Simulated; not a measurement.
# TaInO₄: relaxation

Input:

```yaml
crystal:
  lattice:
    - [4.870412, 0.0, 0.0]
    - [0.0, 5.823148, 0.0]
    - [-0.129326, 0.0, 5.198417]
  atoms:
    - { symbol: O, position: [0.23977, 0.11908, 0.59863] }
    - { symbol: O, position: [0.76023, 0.11908, 0.90137] }
    - { symbol: O, position: [0.76023, 0.88092, 0.40137] }
    - { symbol: O, position: [0.23977, 0.88092, 0.09863] }
    - { symbol: O, position: [0.28482, 0.39701, 0.06319] }
    - { symbol: O, position: [0.71518, 0.39701, 0.43681] }
    - { symbol: O, position: [0.71518, 0.60299, 0.93681] }
    - { symbol: O, position: [0.28482, 0.60299, 0.56319] }
    - { symbol: Ta, position: [0.5, 0.67397, 0.25] }
    - { symbol: Ta, position: [0.5, 0.32603, 0.75] }
    - { symbol: In, position: [0.0, 0.17845, 0.25] }
    - { symbol: In, position: [0.0, 0.82155, 0.75] }
  symmetry: { tolerance: 0.0003 }
kpoints:
  mp_grid: { grid: [4, 3, 4], shift: [0, 0, 0] }
magnetization:
  spin_polarized: false
scf:
  occupations: { method: gaussian, width: 0.1999 }
  lower_state_search: "off"
hamiltonian:
  pseudopotentials: { kind: paw }
  xc: pbesol
basis:
  ecutwfc: 420
  fft_grid_basis: typed
relax:
  max_steps: 40
  cell: { p_target: 0.0 }
  f_tol: 0.03
output:
  forces: true
  stress: true
  eigenvalues: true
  bader: true
  populations: true
  elf: true
  write_potential: true
  volumetric_format: npy
  dos:
    e_range: [-12, 8]
    de: 0.05
    projected: { site_lists: { In: [In], O: [O], Ta: [Ta] } }
  write_density: true
checkpoint:
  read: saved_state
```

The command:

```bash
dft run input.yaml --threads 2 --pin off --max-ram 3584MiB --backend cpu --events-out ev --progress --plain --runs-dir out
```

Origin of the cell: a database entry, scaled a little.

The saved state is a converged single point of the same cell.

Steps («new basis» is an SCF on plane waves selected anew at the same cell):

| step | ΔF (meV/atom) | max force component (eV/Å) | P (GPa) | volume (Å³) | SCF iterations | step was |
| --- | --- | --- | --- | --- | --- | --- |
| 1 | 0.0 | 0.305 | -4.45 | 147.43 | 6 | accepted |
| 2 | -4.8 | 0.063 | 0.83 | 144.38 | 7 | accepted |
| 3 | -4.8 | 0.036 | -0.01 | 144.90 | 5 | accepted |
| 4 | -4.8 | 0.026 | -0.03 | 144.92 | 5 | accepted |
| 5 | -3.9 | 0.026 | -0.16 | 144.92 | 7 | new basis |
| 6 | -3.9 | 0.020 | -0.07 | 144.85 | 5 | accepted |
| 7 | -3.9 | 0.003 | 0.00 | 144.82 | 4 | accepted |
| 8 | -3.9 | 0.003 | 0.00 | 144.82 | 6 | new basis |

The starting structure.

Space group P2/c (No. 13); the run's cell has a = 4.870 Å, b = 5.823 Å, c = 5.200 Å, α = 90.00°, β = 91.43°, γ = 90.00°. Shortest distances: O–Ta 1.90 Å, In–O 2.13 Å, O–O 2.52 Å, Ta–Ta 3.30 Å, In–In 3.33 Å.

The relaxed structure.

Space group P2/c (No. 13); the run's cell has a = 4.838 Å, b = 5.802 Å, c = 5.161 Å, α = 90.00°, β = 91.28°, γ = 90.00°. Shortest distances: O–Ta 1.89 Å, In–O 2.13 Å, O–O 2.49 Å, Ta–Ta 3.26 Å, In–In 3.30 Å.

```
CELL_PARAMETERS angstrom
4.83770 0.00000 0.00638
0.00000 5.80173 0.00000
-0.12165 0.00000 5.15961
ATOMIC_POSITIONS crystal
O 0.24025 0.12028 0.59953
O 0.75975 0.12028 0.90047
O 0.75975 0.87972 0.40047
O 0.24025 0.87972 0.09953
O 0.28575 0.39752 0.06397
O 0.71425 0.39752 0.43603
O 0.71425 0.60248 0.93603
O 0.28575 0.60248 0.56397
Ta 0.50000 0.67228 0.25000
Ta 0.50000 0.32772 0.75000
In 0.00000 0.17679 0.25000
In 0.00000 0.82321 0.75000
```

```yaml
Free_energy_lowered_by: 3.9 meV/atom
Volume_change: -1.77 %
Final_pressure: 0.00 GPa
Relaxation_steps_listed: 8
```

Caveats: no spin-orbit coupling, though heavy elements are present; the relaxation held the start's symmetry, so the end may be a saddle point; wide smearing.

The run took 100 s on 2 threads of AMD EPYC 7B13 (Zen 3), with other jobs on the host, peak memory 0.62 GiB, from a saved density.
